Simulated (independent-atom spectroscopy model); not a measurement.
# Simulated characterisation of Hg₅Pd₂

Density 14.877 g/cm³ (from a cell in the Crystallography Open Database); formula mass 1220 g/mol; mass fractions Hg 82.5 %, Pd 17.5 %.

**X-ray fluorescence.** Simulated primary fluorescence of a thick homogeneous sample (Sherman equation, xraylib cascade cross sections); no secondary enhancement or detector response. Only a fixed set of main lines is modelled (Kα, Kβ; from Sc Lℓ, Lη, Lα, Lβ1-4,6,15, Lγ1-3; from Gd Mα and Mβ, which are rough), and Siegbahn partners within 80 eV are merged at their weighted mean. Lines under 1 keV or 0.3 % are left out.

Conditions: 17.479 keV photons, incidence 45°, take-off 45° from the surface.

```tsv
energy (keV)	assignment	relative intensity	depth (μm)
2.195	Hg Mα1,2	3.2	0.44
2.281	Hg Mβ	2.1	0.48
8.722	Hg Lℓ	4.6	1.8
9.899	Hg Lα2	11.2	2.1
9.989	Hg Lα1	100.0	2.2
10.647	Hg Lη	1.8	2.4
11.481	Hg Lβ6	1.7	2.6
11.561	Hg Lβ4	6.7	2.6
11.824	Hg Lβ1	77.5	2.7
11.923	Hg Lβ2,15	26.2	2.7
11.992	Hg Lβ3	7.9	2.7
13.830	Hg Lγ1	12.8	2.2
14.158	Hg Lγ2	1.5	2.3
14.262	Hg Lγ3	1.6	2.0
```

The depth is the 1/e sampling depth of each line in this geometry.

**Photon attenuation.** Computed as the mass-weighted sum of elemental attenuation coefficients from the Elam tables.

```tsv
hν (keV)	μ/ρ (cm²/g)	half-value layer (mm)	photo (%)	coherent (%)	incoherent (%)
10	120.2	0.00388	96.2	3.7	0.0
20	70.00	0.00666	96.9	3.0	0.1
30	29.51	0.0158	95.6	4.1	0.3
40	13.89	0.0335	93.5	5.8	0.7
50	7.738	0.0602	91.3	7.4	1.3
90.6	5.910	0.0788	94.6	3.7	1.7
100	4.594	0.101	93.7	4.0	2.2
661.7	0.1016	4.59	33.7	5.6	60.7
```

**X-ray optical constants.** With n = 1 − δ + iβ, δ and β are computed by summing Henke factors over the formula unit; they are rough near edges. The attenuation length counts photoabsorption alone, and no critical angle is given where β exceeds 0.3 δ.

```
hν (eV)          δ          β  attenuation length (μm)  critical angle (°)
    277  4.995e-03  6.825e-03                   0.0522                   –
   1510  7.874e-04  2.284e-04                    0.286                2.27
   2200  3.104e-04  6.775e-05                    0.662                1.43
 6403.8  5.887e-05  8.602e-06                     1.79               0.622
   8580  3.253e-05  3.007e-06                     3.82               0.462
 9251.7  2.784e-05  2.292e-06                     4.65               0.428
  12900  1.380e-05  1.539e-06                     4.97               0.301
17479.3  7.960e-06  8.066e-07                     7.00               0.229
```

The total electron density is 3.63 per Å³.

**Photoelectron survey.** Peak areas are calculated for a homogeneous solid (computed cross sections, dipole angular factors, TPP-2M paths, tabulated binding energies of the elements, no chemical shifts). The TPP-2M gap parameter is set to 0, which shortens the paths if the solid is an insulator. Listed are full shells bound by more than 14 eV, with kinetic energy above 150 eV and area above 1 % of the strongest (a doublet is listed only if both partners pass the cuts on binding and kinetic energy, and then whole if its stronger partner passes 1 %); Auger lines and the 2s levels of N, O and F are left out, and shallow levels are bands in real solids.

Conditions: photon energy 1486.7 eV, 90° between source and analyser.

Peaks as binding energy (eV) (assignment, relative intensity): 50.9 (Pd 4p3/2, 5.3), 55.7 (Pd 4p1/2, 2.7), 64.5 (Hg 5p3/2, 12.2), 83.1 (Hg 5p1/2, 5.0), 87.1 (Pd 4s, 2.7), 99.9 (Hg 4f7/2, 96.8), 104.0 (Hg 4f5/2, 76.0), 127.0 (Hg 5s, 5.3), 335.2 (Pd 3d5/2, 31.2), 340.5 (Pd 3d3/2, 21.6), 358.8 (Hg 4d5/2, 100.0), 378.2 (Hg 4d3/2, 66.0), 532.3 (Pd 3p3/2, 24.2), 559.9 (Pd 3p1/2, 11.8), 576.6 (Hg 4p3/2, 44.2), 671.6 (Pd 3s, 8.7), 680.2 (Hg 4p1/2, 14.3), 802.2 (Hg 4s, 12.7).
